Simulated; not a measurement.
# NaLuO2: a single-point run

Wanted: a converged single-point run for NaLuO2, and a check of what comes out. The structure is shown as the input types it.

Computed with an electronic-structure code (density functional or hybrid calculation with the settings of its input, plane waves (as first typed), unless a step's input says otherwise).

### 1 Starting point

The structure is trigonal, space group R-3m (No. 166). The conventional cell has a = 3.317 Å, b = 3.317 Å, c = 16.439 Å, α = 90.00°, β = 90.00°, γ = 120.00°. Around Na (site symmetry -3m) lie 6 O at 2.48 Å. Around Lu (site symmetry -3m) lie 6 O at 2.24 Å. Around O (site symmetry 3m) lie 3 Lu at 2.24 Å and 3 Na at 2.48 Å.

Coordinates:

```
Na Lu O
1.0
     1.65855    0.95757    5.47979
    -1.65855    0.95757    5.47979
     0.00000   -1.91513    5.47979
Na Lu O
1 1 2
Direct
  0.00000 0.00000 0.00000
  0.50000 0.50000 0.50000
  0.23705 0.23705 0.23705
  0.76295 0.76295 0.76295
```

### 2 The run

Contents of input.yaml:

```yaml
crystal:
  lattice:
    - [1.6585514429, 0.957565122, 5.4797914758]
    - [-1.6585514429, 0.957565122, 5.4797914758]
    - [0.0, -1.915130244, 5.4797914758]
  atoms:
    - { symbol: Na, position: [0.0, 0.0, 0.0] }
    - { symbol: Lu, position: [0.5, 0.5, 0.5] }
    - { symbol: O, position: [0.2370525068, 0.2370525068, 0.2370525068] }
    - { symbol: O, position: [0.7629474932, 0.7629474932, 0.7629474932] }
kpoints:
  mp_grid: { grid: [6, 6, 6] }
hamiltonian:
  xc: pbe
scf:
  occupations: { method: fixed }
  n_extra_bands: 5
  convergence: { dr2_threshold: 1.0 }
  max_iter: 52
output:
  forces: true
  stress: true
  eigenvalues: true
```

Command:

```console
$ dft run input.yaml --threads 4 --pin off --max-ram 4608MiB --backend cpu --events-out ev --progress --plain --runs-dir out
```

What happens when this is run?

The run converged and reported no error, with warnings (force scf threshold loose, stress scf threshold loose). Its log warns: «scf.convergence.dr2_threshold = 1e0 eV is looser than this run's default, which is 1e-7 eV or tighter. The error in the forces grows as the threshold's square root ...»

The threshold asked is loose, but the program put off the close and ended at dr2 = 1.7e-7, so little accuracy was lost here.

To check: delete scf.convergence.dr2_threshold (the default then holds).

Cost: of two timed runs behind this (inputs of 4 atoms), the shorter needed 2.6 s of wall time and the longer 3.2 s, on 4 threads of Intel Xeon at 2.5 GHz (Skylake/Cascade Lake). Among them: PBE single point, 2.6 s. The hosts were shared, so the times are rough. The program was a development build.
